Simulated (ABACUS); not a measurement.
# TaRu (P4/mmm) in ABACUS: further runs

One crystal, TaRu, is run at these levels: PBE; tasks: equation of state.

Program: ABACUS 3.10.1. These are calculated values, not measurements. Logs are shortened: lines on timing, memory, paths and dates and some standing lists are left out, and cuts for length are marked.

### Step 1. Starting point

It takes space group P4/mmm (No. 123, tetragonal). The conventional cell has a = 3.053 Å, b = 3.053 Å, c = 3.389 Å, α = 90.00°, β = 90.00°, γ = 90.00°. Around Ta (site symmetry 4/mmm) lie 8 Ru at 2.74 Å and 4 Ta at 3.05 Å. Ru (site symmetry 4/mmm) is surrounded by 8 Ta at 2.74 Å and 4 Ru at 3.05 Å.

### Step 2. Equation of state, PBE, 14.85 Å³/atom (volume scaled by 0.94)

Contents of INPUT:

```
INPUT_PARAMETERS
suffix              TaRu
calculation         scf
basis_type          lcao
pseudo_dir          ./
orbital_dir         ./
symmetry            1
dft_functional      pbe
ecutwfc             100
pseudo_rcut         10
nspin               1
nbands              19
ks_solver           genelpa
smearing_method     fd
smearing_sigma      0.00367493
scf_thr             1e-07
scf_nmax            100
mixing_type         broyden
mixing_beta         0.7
cal_force           1
cal_stress          1
out_mul             1
```

Contents of STRU:

```
ATOMIC_SPECIES
Ta 180.9479 Ta.upf
Ru 101.0700 Ru.upf

NUMERICAL_ORBITAL
Ta_confined-atom_7au_3s2p2d1f.orb
Ru_confined-atom_7au_3s2p2d1f.orb

LATTICE_CONSTANT
1.8897261246

LATTICE_VECTORS
2.9906763899 0.0000000000 0.0000000000
0.0000000000 2.9906763899 0.0000000000
0.0000000000 0.0000000000 3.3198173224

ATOMIC_POSITIONS
Direct

Ta
0.0
1
0.5000000000 0.5000000000 0.5000000000 1 1 1

Ru
0.0
1
0.0000000000 0.0000000000 0.0000000000 1 1 1
```

Contents of KPT:

```
K_POINTS
0
Gamma
9 9 8 0 0 0
```

Potentials or basis: PseudoDojo NC SR 0.4.1 PBE standard, DZP LCAO (the cutoffs set its grid).

Launch:

```
$ OMP_NUM_THREADS=1 mpirun -np 4 abacus > log
```

running log:

```text
ABACUS v3.10.1

               Atomic-orbital Based Ab-initio Computation at UStc

 ------------------------------------------------------------------------------------

 READING GENERAL INFORMATION
                           global_out_dir = OUT.TaRu/
                           global_in_card = INPUT
                               pseudo_dir = ./
                              orbital_dir = ./
                                    DSIZE = 4
                                    GSIZE = 1

 READING UNITCELL INFORMATION
                                    ntype = 2
                  lattice constant (Bohr) = 1.88973
              lattice constant (Angstrom) = 1

 READING ATOM TYPE 1
                               atom label = Ta
                      L=0, number of zeta = 3
                      L=1, number of zeta = 2
                      L=2, number of zeta = 2
                      L=3, number of zeta = 1
             number of atom for this type = 1

 READING ATOM TYPE 2
                               atom label = Ru
                      L=0, number of zeta = 3
                      L=1, number of zeta = 2
                      L=2, number of zeta = 2
                      L=3, number of zeta = 1
             number of atom for this type = 1

                        TOTAL ATOM NUMBER = 2
DIRECT COORDINATES
    atom                   x                   y                   z     mag                  vx                  vy                  vz
taud_Ta1            0.5000000000        0.5000000000        0.5000000000  0.0000        0.0000000000        0.0000000000        0.0000000000
taud_Ru1            0.0000000000        0.0000000000        0.0000000000  0.0000        0.0000000000        0.0000000000        0.0000000000

                          Volume (Bohr^3) = 200.378
                             Volume (A^3) = 29.6929

 Lattice vectors: (Cartesian coordinate: in unit of a_0)
             +2.99068                  +0                  +0
                   +0            +2.99068                  +0
                   +0                  +0            +3.31982
 Reciprocal vectors: (Cartesian coordinate: in unit of 2 pi/a_0)
            +0.334373                  -0                  +0
                   -0           +0.334373                  -0
                   +0                  -0           +0.301221
 The esolver type has been set to : ksdft_lcao

                PAO radial cut off (Bohr) = 10

 Read in pseudopotential file is Ta.upf
                     pseudopotential type = NC
          exchange-correlation functional = PBE
                 nonlocal core correction = 1
                        valence electrons = 13
                                     lmax = 3
                           number of zeta = 4
                     number of projectors = 8
                           L of projector = 0
                           L of projector = 0
                           L of projector = 1
                           L of projector = 1
                           L of projector = 2
                           L of projector = 2
                           L of projector = 3
                           L of projector = 3
                PAO radial cut off (Bohr) = 10

 Read in pseudopotential file is Ru.upf
                     pseudopotential type = NC
          exchange-correlation functional = PBE
                 nonlocal core correction = 1
                        valence electrons = 16
                                     lmax = 2
                           number of zeta = 4
                     number of projectors = 6
                           L of projector = 0
                           L of projector = 0
                           L of projector = 1
                           L of projector = 1
                           L of projector = 2
                           L of projector = 2
     initial pseudo atomic orbital number = 20

 SETUP THE ELECTRONS NUMBER
            electron number of element Ta = 13
      total electron number of element Ta = 13
            electron number of element Ru = 16
      total electron number of element Ru = 16
            AUTOSET number of electrons:  = 29
                           occupied bands = 15
                                   NLOCAL = 52
                                   NBANDS = 19
                                   NBANDS = 19
                                   NLOCAL = 52

[... 64 lines left out ...]
                   SPACE GROUP OPERATIONS = 16
                              POINT GROUP = D_4h
               POINT GROUP IN SPACE GROUP = D_4h

 SETUP K-POINTS
                                    nspin = 1
                   Input type of k points = Monkhorst-Pack(Gamma)
                                   nkstot = 648
                       right hand lattice = 1
(for reciprocal lattice: )
                             BRAVAIS TYPE = 5
                     BRAVAIS LATTICE NAME = 05. Tetrogonal P (simple)
                                    ibrav = 5
                       right hand lattice = 1
(for k-lattice: )
                             BRAVAIS TYPE = 5
                     BRAVAIS LATTICE NAME = 05. Tetrogonal P (simple)
                                    ibrav = 5
                       right hand lattice = 1
                        ROTATION MATRICES = 16
                               nkstot_ibz = 75
K-POINTS REDUCTION ACCORDING TO SYMMETRY
     IBZ    DIRECT_X    DIRECT_Y    DIRECT_Z  WEIGHT  ibz2bz
       1  0.00000000  0.00000000  0.00000000  0.0015       0
       2  0.11111111  0.00000000  0.00000000  0.0062       1
       3  0.22222222  0.00000000  0.00000000  0.0062       2
       4  0.33333333  0.00000000  0.00000000  0.0062       3
       5  0.44444444  0.00000000  0.00000000  0.0062       4
       6  0.11111111  0.11111111  0.00000000  0.0062      10
[... 22 lines left out ...]
      29  0.44444444  0.33333333  0.12500000  0.0247     112
      30  0.44444444  0.44444444  0.12500000  0.0123     121
[... 45 further k points ...]

                               nkstot now = 75
[... K-POINTS DIRECT COORDINATES: 75 rows ...]

           k-point number in this process = 75
       minimum distributed K point number = 75
[... stars of the k points ...]

[... K-POINTS CARTESIAN COORDINATES: 75 rows ...]

[... K-POINTS DIRECT COORDINATES: 75 rows ...]

 SETUP PLANE WAVES FOR WAVE FUNCTIONS
     energy cutoff for wavefunc (unit:Ry) = 100
              fft grid for wave functions = [ 36, 36, 40 ]
                    number of plane waves = 4361
                         number of sticks = 293

 PARALLEL PW FOR WAVE FUNCTIONS
     PROC   COLUMNS(POT)             PW
        1             73           1089
        2             73           1089
        3             74           1094
        4             73           1089
 --------------- sum -------------------
        4            293           4361

 SET NONLOCAL PSEUDOPOTENTIAL PROJECTORS
 SET NONLOCAL PSEUDOPOTENTIAL PROJECTORS
 max number of nonlocal projetors among all species is 8

 -------------------------------------------
 SELF-CONSISTENT
 -------------------------------------------

 SETUP SEARCHING RADIUS FOR PROGRAM TO SEARCH ADJACENT ATOMS
                  longest orb rcut (Bohr) = 7
   longest nonlocal projector rcut (Bohr) = 2.3
                     search radius (Bohr) = 18.6
              searching radius is (Bohr)) = 18.6
         searching radius unit is (Bohr)) = 1.89
                         PeriodicBoundary = 1
                        Radius(unit:lat0) = 9.84
                                   glayer = [ 5, 5, 4 ]
                             glayer_minus = [ 4, 4, 3 ]

Find the coordinate range of the input atom(unit:lat0).
                                  min_tau = [ -12, -12, -9.96 ]
                                  max_tau = [ 13.5, 13.5, 11.6 ]
                                BoxNumber = [ 9, 9, 7 ]

 SETUP EXTENDED REAL SPACE GRID FOR GRID INTEGRATION
                          real space grid = [ 36, 36, 40 ]
                 big cell numbers in grid = [ 9, 9, 8 ]
             meshcell numbers in big cell = [ 4, 4, 5 ]
                        extended fft grid = [ 12, 12, 9 ]
                dimension of extened grid = [ 34, 34, 27 ]
                            UnitCellTotal = 125
              Atom number in sub-FFT-grid = 2
    Local orbitals number in sub-FFT-grid = 52
                                ParaV.nnr = 44954
                                 init_chg = atomic

 LCAO ALGORITHM --------------- ION=   1  ELEC=   1--------------------------------

 Density error is 0.0735393689815
----------------------------------------------------------
     Energy           Rydberg                 eV
----------------------------------------------------------
 E_KohnSham     -332.2300578847      -4520.2218341015
 E_Harris       -337.9217070927      -4597.6606943483
 E_Fermi        1.7451442159         23.7439051682
----------------------------------------------------------
[... 102 lines left out ...]
 Density error is 1.12527400703e-08
----------------------------------------------------------
     Energy           Rydberg                 eV
----------------------------------------------------------
 E_KohnSham     -332.3946415853      -4522.4611102282
 E_KS(sigma->0) -332.3938872490      -4522.4508469563
 E_Harris       -332.3946413489      -4522.4611070113
 E_band         -9.5371791547        -129.7599793502
 E_one_elec     -50.0059880832       -680.3663720513
 E_Hartree      44.5661369328        606.3534001339
 E_xc           -63.9184813227       -869.6555534951
 E_Ewald        -263.0348004396      -3578.7720582719
 E_entropy(-TS) -0.0015086726        -0.0205265438
 E_descf        0.0000000000         0.0000000000
 E_exx          0.0000000000         0.0000000000
 E_Fermi        1.6949102144         23.0604365147
----------------------------------------------------------

 charge density convergence is achieved
 final etot is -4522.4611102 eV
 EFERMI = 23.060436515 eV

 STATE ENERGY(eV) AND OCCUPATIONS    NSPIN == 1
 1/75 kpoint (Cartesian) = 0.0000 0.0000 0.0000 (852 pws)
       1       -50.0806     0.00308642
       2       -45.3384     0.00308642
       3       -20.1138     0.00308642
       4       -20.0274     0.00308642
       5       -20.0274     0.00308642
       6       -11.7554     0.00308642
[... 104 lines left out ...]
       6       -11.7550      0.0123457
[... 11 lines left out ...]
      18        26.1054    4.40115e-29
      19        27.7839    1.15901e-43

[... levels at 69 further k points ...]

 correction force for each atom along direction 1 is -4.10348e-14
 correction force for each atom along direction 2 is 1.65423e-14
 correction force for each atom along direction 3 is -4.94376e-14
------------------------------------------------------------------------------------------
 TOTAL-FORCE (eV/Angstrom)
------------------------------------------------------------------------------------------
                       Ta1         0.0000000000         0.0000000000         0.0000000000
                       Ru1         0.0000000000         0.0000000000         0.0000000000
------------------------------------------------------------------------------------------

----------------------------------------------------------------
 TOTAL-STRESS (KBAR)
----------------------------------------------------------------
       231.6366142774         0.0000000000         0.0000000000
         0.0000000000       231.6366142774        -0.0000000000
         0.0000000000         0.0000000000       231.5177698530
----------------------------------------------------------------
 TOTAL-PRESSURE: 231.596999 KBAR

 --------------------------------------------
 !FINAL_ETOT_IS -4522.4611102281696731 eV
 --------------------------------------------
```

Wall time 4.8 s (4 MPI ranks of Intel Xeon 6975P-C (Granite Rapids), shared host); peak memory 0.44 GiB.

What came out:

* Free energy: -4522.4611 eV
* Pressure: 23.2 GPa
* Band gap on the k mesh: none (metal or under the smearing width)
* Mulliken charges: Ta +0.50; Ru -0.50 e

Caveat: the atomic orbitals were generated for these runs and aren't a published set; Mulliken charges move with the basis; the basis of atomic orbitals isn't converged, which shifts pressures, moduli and gaps.

### Step 3. Equation of state, PBE, 15.16 Å³/atom (volume scaled by 0.96)

INPUT is that of step 2.

Changes to STRU since step 2:

```diff
@@ -12,5 +12,5 @@
 LATTICE_VECTORS
-2.9906763899 0.0000000000 0.0000000000
-0.0000000000 2.9906763899 0.0000000000
-0.0000000000 0.0000000000 3.3198173224
+3.0117381852 0.0000000000 0.0000000000
+0.0000000000 3.0117381852 0.0000000000
+0.0000000000 0.0000000000 3.3431970880
```

KPT is that of step 2.

Potentials or basis: PseudoDojo NC SR 0.4.1 PBE standard, DZP LCAO (the cutoffs set its grid).

Launch:

```
$ OMP_NUM_THREADS=1 mpirun -np 4 abacus > log
```

Wall time 6 s (4 MPI ranks of Intel Xeon 6975P-C (Granite Rapids), shared host); peak memory 0.48 GiB.

The run converged. Its results:

```yaml
Free_energy: -4522.5384 eV
Pressure: 16.1 GPa
Band_gap_on_the_k_mesh: none (metal or under the smearing width)
Mulliken_charges: Ta +0.50; Ru -0.50 e
```

Caveat: the atomic orbitals were generated for these runs and aren't a published set; Mulliken charges move with the basis; the basis of atomic orbitals isn't converged, which shifts pressures, moduli and gaps.

### Step 4. Equation of state, PBE, 15.48 Å³/atom (volume scaled by 0.98)

INPUT is that of step 3.

Changes to STRU since step 3:

```diff
@@ -12,5 +12,5 @@
 LATTICE_VECTORS
-3.0117381852 0.0000000000 0.0000000000
-0.0000000000 3.0117381852 0.0000000000
-0.0000000000 0.0000000000 3.3431970880
+3.0325094497 0.0000000000 0.0000000000
+0.0000000000 3.0325094497 0.0000000000
+0.0000000000 0.0000000000 3.3662543482
```

KPT is that of step 3.

Launch:

```
$ OMP_NUM_THREADS=1 mpirun -np 4 abacus > log
```

Wall time 7.7 s (4 MPI ranks of Intel Xeon 6975P-C (Granite Rapids), shared host); peak memory 0.48 GiB.

The run converged. Its results:

```yaml
Free_energy: -4522.5893 eV
Pressure: 9.8 GPa
Band_gap_on_the_k_mesh: none (metal or under the smearing width)
Mulliken_charges: Ta +0.50; Ru -0.50 e
```

Caveat: the atomic orbitals were generated for these runs and aren't a published set; Mulliken charges move with the basis; the basis of atomic orbitals isn't converged, which shifts pressures, moduli and gaps.

### Step 5. Equation of state, PBE, 15.79 Å³/atom

INPUT is that of step 4.

Changes to STRU since step 4:

```diff
@@ -12,5 +12,5 @@
 LATTICE_VECTORS
-3.0325094497 0.0000000000 0.0000000000
-0.0000000000 3.0325094497 0.0000000000
-0.0000000000 0.0000000000 3.3662543482
+3.0530000000 0.0000000000 0.0000000000
+0.0000000000 3.0530000000 0.0000000000
+0.0000000000 0.0000000000 3.3890000000
```

KPT is that of step 4.

Launch:

```
$ OMP_NUM_THREADS=1 mpirun -np 4 abacus > log
```

Run time: 7.4 s. Hardware: 4 MPI ranks of Intel Xeon 6975P-C (Granite Rapids), shared host; peak memory 0.48 GiB.

It converged, with:

| Property | Result |
| --- | --- |
| Free energy | -4522.6165 eV |
| Pressure | 4.1 GPa |
| Band gap on the k mesh | none (metal or under the smearing width) |
| Mulliken charges | Ta +0.50; Ru -0.50 e |

Caveat: the atomic orbitals were generated for these runs and aren't a published set; Mulliken charges move with the basis; the basis of atomic orbitals isn't converged, which shifts pressures, moduli and gaps.

### Step 6. Equation of state, PBE, 16.11 Å³/atom (volume scaled by 1.02)

INPUT is that of step 5.

Changes to STRU since step 5:

```diff
@@ -12,5 +12,5 @@
 LATTICE_VECTORS
-3.0530000000 0.0000000000 0.0000000000
-0.0000000000 3.0530000000 0.0000000000
-0.0000000000 0.0000000000 3.3890000000
+3.0732191323 0.0000000000 0.0000000000
+0.0000000000 3.0732191323 0.0000000000
+0.0000000000 0.0000000000 3.4114443627
```

KPT is that of step 5.

Potentials or basis: PseudoDojo NC SR 0.4.1 PBE standard, DZP LCAO (the cutoffs set its grid).

Launch:

```
$ OMP_NUM_THREADS=1 mpirun -np 4 abacus > log
```

Wall time 6.1 s (4 MPI ranks of Intel Xeon 6975P-C (Granite Rapids), shared host); peak memory 0.48 GiB.

It converged, with:

```
Free energy            : -4522.6225 eV
Pressure               : -1.0 GPa
Band gap on the k mesh : none (metal or under the smearing width)
Mulliken charges       : Ta +0.50; Ru -0.50 e
```

Caveat: the atomic orbitals were generated for these runs and aren't a published set; Mulliken charges move with the basis; the basis of atomic orbitals isn't converged, which shifts pressures, moduli and gaps.

### Step 7. Equation of state, PBE, 16.43 Å³/atom (volume scaled by 1.04)

INPUT is that of step 6.

Changes to STRU since step 6:

```diff
@@ -12,5 +12,5 @@
 LATTICE_VECTORS
-3.0732191323 0.0000000000 0.0000000000
-0.0000000000 3.0732191323 0.0000000000
-0.0000000000 0.0000000000 3.4114443627
+3.0931756599 0.0000000000 0.0000000000
+0.0000000000 3.0931756599 0.0000000000
+0.0000000000 0.0000000000 3.4335972195
```

KPT is that of step 6.

Launch:

```
$ OMP_NUM_THREADS=1 mpirun -np 4 abacus > log
```

It took 5.8 s on 4 MPI ranks of Intel Xeon 6975P-C (Granite Rapids), shared host; peak memory 0.48 GiB.

The run converged. Its results:

| Property | Result |
| --- | --- |
| Free energy | -4522.6092 eV |
| Pressure | -5.7 GPa |
| Band gap on the k mesh | none (metal or under the smearing width) |
| Mulliken charges | Ta +0.50; Ru -0.50 e |

Caveat: the atomic orbitals were generated for these runs and aren't a published set; Mulliken charges move with the basis; the basis of atomic orbitals isn't converged, which shifts pressures, moduli and gaps.

### Step 8. Equation of state, PBE, 16.74 Å³/atom (volume scaled by 1.06)

INPUT is that of step 7.

Changes to STRU since step 7:

```diff
@@ -12,5 +12,5 @@
 LATTICE_VECTORS
-3.0931756599 0.0000000000 0.0000000000
-0.0000000000 3.0931756599 0.0000000000
-0.0000000000 0.0000000000 3.4335972195
+3.1128779469 0.0000000000 0.0000000000
+0.0000000000 3.1128779469 0.0000000000
+0.0000000000 0.0000000000 3.4554678552
```

KPT is that of step 7.

Launch:

```
$ OMP_NUM_THREADS=1 mpirun -np 4 abacus > log
```

It took 5.6 s on 4 MPI ranks of Intel Xeon 6975P-C (Granite Rapids), shared host; peak memory 0.48 GiB.

The run converged. Its results:

| Quantity | Value |
| --- | --- |
| Free energy | -4522.5787 eV |
| Pressure | -9.8 GPa |
| Band gap on the k mesh | none (metal or under the smearing width) |
| Mulliken charges | Ta +0.50; Ru -0.50 e |

Caveat: the atomic orbitals were generated for these runs and aren't a published set; Mulliken charges move with the basis; the basis of atomic orbitals isn't converged, which shifts pressures, moduli and gaps.

### Step 9. Equation of state, PBE

Potentials or basis: PseudoDojo NC SR 0.4.1 PBE standard, DZP LCAO (the cutoffs set its grid).

No new run: the results of the series are fitted here.

What came out:

| Item | Value |
| --- | --- |
| Equilibrium volume | 16.04 Å³/atom |
| Bulk modulus at fixed shape and positions | 252 GPa |
| Pressure derivative of the bulk modulus | 4.3 |

Energy against volume, from the lowest point:
```csv
volume (Å³/atom),energy (meV/atom)
14.846,80.70
15.162,42.06
15.478,16.61
15.794,3.01
16.110,0.00
16.426,6.64
16.742,21.93
```

Caveat: the atomic orbitals were generated for these runs and aren't a published set; the cell was scaled at fixed shape and fractional positions, which overstates the stiffness of a crystal with free parameters, most of all of layers and chains; the basis of atomic orbitals isn't converged, which shifts pressures, moduli and gaps. Spin-orbit coupling is left out, which matters for the levels of Ta.
